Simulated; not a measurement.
Crystal: BaC2.

```
Ba C
1.0
    -2.20352    2.20352    3.63449
     2.20352   -2.20352    3.63449
     2.20352    2.20352   -3.63449
Ba C
1 2
Direct
  0.00000 0.00000 0.00000
  0.41299 0.41299 0.00000
  0.58701 0.58701 0.00000
```

The cell comes from a database or a generator and needn't be the stable form of this composition.

| Property | Result |
| --- | --- |
| Program | unnamed code |
| Task | single point |
| Functional | PBEsol |
| Potentials or basis | built-in PAW |
| Cutoff | 420 eV (not typed: the program's choice for these potentials) |
| k mesh | 9 × 9 × 9 |
| Occupations | fermi-dirac, width 0.05 eV |
| Spin | no spin polarisation |

On this cell: pressure -2.3 GPa; largest force 0.063 eV/Å; band gap on the k mesh 1.58 eV, indirect (least direct gap 2.30 eV).

The same run follows on a disturbed copy (atoms moved at random, drawn with an rms of 0.05 Å):

```
CELL_PARAMETERS angstrom
-2.20352 2.20352 3.63449
2.20352 -2.20352 3.63449
2.20352 2.20352 -3.63449
ATOMIC_POSITIONS crystal
Ba 0.00724 0.98409 0.99964
C 0.40291 0.41242 0.99864
C 0.57970 0.58688 0.00336
```

Question: What does the disturbed cell give?

Answer: The energy moves by +2.5 meV/atom; pressure -1.9 GPa; largest force 0.356 eV/Å; band gap on the k mesh 1.59 eV, indirect (least direct gap 2.31 eV).

Forces on the atoms (eV/Å):
```
Ba   0.103 -0.095 -0.012
C   -0.050  0.051 -0.337
C   -0.052  0.044  0.349
```

Stress tensor (GPa, compression positive):
```
-2.07 -0.15  0.03
-0.15 -2.06  0.08
 0.03  0.08 -1.56
```

Caveats: odd divisions of the mesh miss points on the zone boundary, where band edges often lie, so the gap on the mesh can be too wide; spin-orbit coupling is left out, which moves the levels of the heavy elements; the PAW data sets come from PBE, with cores solved anew for the run's functional, which leaves a small shift of forces and pressure.

A k mesh can miss the band edges.

Run times: of two timed runs behind this (PBEsol single point; inputs of 3 atoms), the shorter needed 5.1 s of wall time and the longer 41 s, on one thread of Intel Xeon at 2.3 GHz. Launch command: `dft run input.yaml --threads 1 --pin off --max-ram 3584MiB --backend cpu --events-out ev --progress --plain --runs-dir out`. The hosts were shared with other jobs. The program was a development build.
